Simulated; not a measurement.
Density of states of LiPt2 (Fd-3m, a = 7.438 Å, b = 7.438 Å, c = 7.438 Å, α = 90.00°, β = 90.00°, γ = 90.00°), in states per eV and primitive cell, averaged over bins of 0.3 eV. The calculation used DFT PBE, scalar-relativistic, plane waves, PAW.

Cutoff 420 eV; k points 8×8×8 on the computed 6-atom cell (Γ-centred); Gaussian smearing, width 0.10 eV; no spin polarisation.

The cell is relaxed at this level. The states (both spins) are summed by tetrahedra on a 12×12×12 mesh at the self-consistent density. Energies are bin centres; the table starts no lower than −8 eV and ends at 6 eV, or lower where the solved bands end.

It is a metal at this level.

| E − E_F (eV) | total | Pt 5d | Pt 6s | Li 2s | Pt 5p |
| --- | --- | --- | --- | --- | --- |
| -7.90 | 0.78 | 0.34 | 0.37 | 0.04 | 0.01 |
| -7.60 | 1.28 | 0.59 | 0.62 | 0.04 | 0.01 |
| -7.30 | 1.30 | 0.61 | 0.63 | 0.03 | 0.01 |
| -7.00 | 1.10 | 0.52 | 0.53 | 0.02 | 0.01 |
| -6.70 | 0.87 | 0.42 | 0.41 | 0.01 | 0.01 |
| -6.40 | 0.45 | 0.23 | 0.21 | 0.00 | 0.01 |
| -6.10 | 0.21 | 0.12 | 0.09 | 0.00 | 0.00 |
| -5.80 | 1.04 | 0.67 | 0.34 | 0.01 | 0.01 |
| -5.50 | 4.80 | 3.78 | 0.89 | 0.09 | 0.01 |
| -5.20 | 4.79 | 3.87 | 0.72 | 0.15 | 0.01 |
| -4.90 | 5.46 | 4.64 | 0.57 | 0.21 | 0.01 |
| -4.60 | 7.17 | 6.11 | 0.75 | 0.25 | 0.02 |
| -4.30 | 6.02 | 5.26 | 0.57 | 0.14 | 0.02 |
| -4.00 | 8.16 | 6.98 | 0.83 | 0.27 | 0.03 |
| -3.70 | 8.61 | 7.65 | 0.54 | 0.33 | 0.02 |
| -3.40 | 9.33 | 8.18 | 0.61 | 0.37 | 0.03 |
| -3.10 | 6.81 | 5.94 | 0.53 | 0.19 | 0.02 |
| -2.80 | 7.32 | 6.12 | 0.76 | 0.25 | 0.03 |
| -2.50 | 6.70 | 5.90 | 0.48 | 0.13 | 0.02 |
| -2.20 | 5.44 | 4.62 | 0.57 | 0.10 | 0.01 |
| -1.90 | 7.05 | 6.17 | 0.61 | 0.10 | 0.01 |
| -1.60 | 8.00 | 6.92 | 0.72 | 0.16 | 0.01 |
| -1.30 | 7.26 | 6.52 | 0.50 | 0.07 | 0.01 |
| -1.00 | 14.42 | 13.79 | 0.46 | 0.03 | 0.01 |
| -0.70 | 8.85 | 8.38 | 0.36 | 0.02 | 0.01 |
| -0.40 | 3.49 | 3.10 | 0.27 | 0.02 | 0.01 |
| -0.10 | 2.43 | 2.07 | 0.22 | 0.02 | 0.00 |
| 0.20 | 2.02 | 1.69 | 0.17 | 0.02 | 0.00 |
| 0.50 | 1.87 | 1.46 | 0.18 | 0.07 | 0.00 |
| 0.80 | 2.64 | 1.81 | 0.30 | 0.31 | 0.01 |
| 1.10 | 2.66 | 1.61 | 0.37 | 0.39 | 0.01 |
| 1.40 | 2.35 | 1.28 | 0.36 | 0.42 | 0.00 |
| 1.70 | 1.93 | 0.53 | 0.38 | 0.48 | 0.00 |
| 2.00 | 1.69 | 0.43 | 0.29 | 0.51 | 0.00 |
| 2.30 | 1.88 | 0.39 | 0.24 | 0.58 | 0.00 |
| 2.60 | 2.72 | 0.43 | 0.25 | 0.58 | 0.00 |
| 2.90 | 1.57 | 0.31 | 0.20 | 0.08 | 0.00 |
| 3.20 | 2.20 | 0.45 | 0.33 | 0.11 | 0.00 |
| 3.50 | 2.10 | 0.34 | 0.26 | 0.19 | 0.00 |
| 3.80 | 1.19 | 0.16 | 0.12 | 0.12 | 0.00 |
| 4.10 | 1.08 | 0.11 | 0.09 | 0.09 | 0.00 |
| 4.40 | 0.98 | 0.09 | 0.10 | 0.07 | 0.00 |
| 4.70 | 0.87 | 0.08 | 0.11 | 0.05 | 0.00 |
| 5.00 | 1.10 | 0.11 | 0.18 | 0.05 | 0.00 |
| 5.30 | 1.60 | 0.15 | 0.31 | 0.07 | 0.00 |
| 5.60 | 1.50 | 0.13 | 0.28 | 0.08 | 0.00 |

The columns after the total are the main Löwdin projections on the occupied valence shells of the potentials; 1 other is left out. The rest of the total lies in those, in shells that are empty in the free atom, which aren't projected, and between the atoms.

Spin-orbit coupling is left out, which matters for the bands of heavy elements.

Run times: 3 timed runs behind this took 3.3 to 64 s of wall time each, on one thread (processor not recorded). For example: PBE single point, 64 s. The program was a development build.
